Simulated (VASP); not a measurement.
**InAgSe2: equation of state with PBE**

The system is InAgSe2.

```xyz
8
Lattice="-3.0450 3.0450 5.8350 3.0450 -3.0450 5.8350 3.0450 3.0450 -5.8350" Properties=species:S:1:pos:R:3 pbc="T T T"
In    3.0450    0.0000    2.9175
In    0.0000    0.0000    5.8350
Ag    0.0000    3.0450    2.9175
Ag    0.0000    0.0000    0.0000
Se    1.5225   -1.5225    4.3762
Se    1.5225    1.5225    7.2937
Se   -1.5225    1.5225    4.3762
Se    1.5225    1.5225    1.4587
```

```json
{"Program": "VASP 6.6.1", "Task": "equation of state", "Functional": "PBE", "Potentials or basis": "VASP PAW PBE potentials, release 64 (In_d, Ag, Se)", "Cutoff": "520 eV", "k mesh": "6 × 6 × 6", "Occupations": "fermi-dirac, width 0.05 eV", "Spin": "no spin polarisation", "Further INCAR settings": "ALGO = Normal; EDIFF = 1e-07; NBANDS = 46"}
```

* Equilibrium volume: 28.89 Å³/atom (rough: see the caveat)
* Bulk modulus at fixed shape and positions: 47 GPa (rough)

Energy against volume, from the lowest point:
```tsv
volume (Å³/atom)	energy (meV/atom)
25.428	77.25
25.969	52.71
26.510	33.53
27.051	19.14
27.592	9.04
28.133	2.80
28.674	0.00
```

All runs of the series together: 38 min on 1 thread of AMD EPYC 9R14 (Zen 4) (shared host).

Caveat: the minimum lies near or beyond the end of the volumes run; the cell was scaled at fixed shape and fractional positions, which overstates the stiffness of a crystal with free parameters, most of all of layers and chains.
